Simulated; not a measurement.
Runs of the program on Cu. It takes space group P6_3/mmc (No. 194, hexagonal). Conventional cell: a = 2.534 Å, b = 2.534 Å, c = 4.113 Å, α = 90.00°, β = 90.00°, γ = 120.00°. Cu (site symmetry -6m2) has 12 Cu at 2.52 to 2.53 Å as nearest neighbours. This isn't the form of Cu at room conditions, which is fcc.

```tsv
task	level	cutoff (eV)	pressure (GPa)	V0 of scaled cells (Å³/atom)	B0 (GPa)
band structure	PBEsol	304	-1.4	-	-
equation of state	LDA	-	-	(a)	187
band structure	LDA	304	-7.9	-	-
equation of state	r2SCAN	-	-	11.46	(b)
equation of state	PBEsol	-	-	(c)	166
```

Alike in all rows: potentials or basis all-electron LAPW, scalar-relativistic; no spin polarisation; cell as given; k mesh 12 × 12 × 7; smearing fermi-dirac 0.05 eV; basis error allowed 0.001 eV/atom.

Estimate the missing entries.

(a) 10.90; (b) 160; (c) 11.34.

Caveats: the cell was scaled at fixed shape and fractional positions, which overstates the stiffness of a crystal with free parameters, most of all of layers and chains (some runs).

Runs at the PBE level aren't shown here.

Timing: 5 timed runs behind this (inputs of 2 atoms) took 14 to 85 s of wall time each (median 73 s), on one thread of AMD EPYC 7R43 (Zen 3). Of these: PBEsol band structure, 14 s; r2SCAN equation of state, 85 s. The times give a sense of scale, and aren't a controlled comparison. The hosts were shared, and the program was a development build.
